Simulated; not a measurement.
## YSb (Fm-3m): electronic heat capacity and spin susceptibility from the density of states

All numbers below come from an electronic-structure code, DFT PBE, scalar-relativistic, plane waves, PAW.

Plane waves to 420 eV, a k mesh through Γ of 12×12×12 on the computed 2-atom cell and Gaussian smearing (0.10 eV); no spin polarisation.

Relaxed cell: Fm-3m, a = 6.204 Å, b = 6.204 Å, c = 6.204 Å, α = 90.00°, β = 90.00°, γ = 90.00°, 2 atoms in the primitive cell. Whether it is the stable form of this composition wasn't checked.

The density of states at the Fermi level is 0.277 states/eV in the cell of 2 atoms (1 formula unit; both spins, tetrahedra on a 18×18×18 mesh).

**Question.** What Sommerfeld coefficient and Pauli susceptibility does this give?

**Answer.** Per formula unit N(E_F) = 0.277 states/eV. γ = (π²/3) k_B² N(E_F) N_A = 2.357 mJ/(mol K²) per state/eV, so γ = 0.7 mJ/(mol K²), a mole of formula units. χ_P = μ_B² N(E_F) N_A = 3.23×10⁻⁵ emu/mol per state/eV gives 0.9×10⁻⁵ emu/mol. This is the bare band result: a measured γ of the same phase is as a rule larger by a factor 1 + λ from phonons and spin fluctuations, the spin part of χ is larger by the Stoner factor, and a measured χ also holds orbital and core terms. N(E_F) at one energy is sensitive to the mesh where the density of states has sharp peaks.

Spin-orbit coupling is left out, which matters for the bands of heavy elements.

Run time: a run of the PBE single point behind this (2 atoms in its input) needed 21 s of wall time on one thread of Arm Neoverse V1, with a peak memory of 0.39 GiB. Command: `dft run input.yaml --threads 1 --pin off --max-ram 2560MiB --backend cpu --events-out ev --progress --plain --runs-dir out`. The host was shared, so the time is rough. The program was a development build.
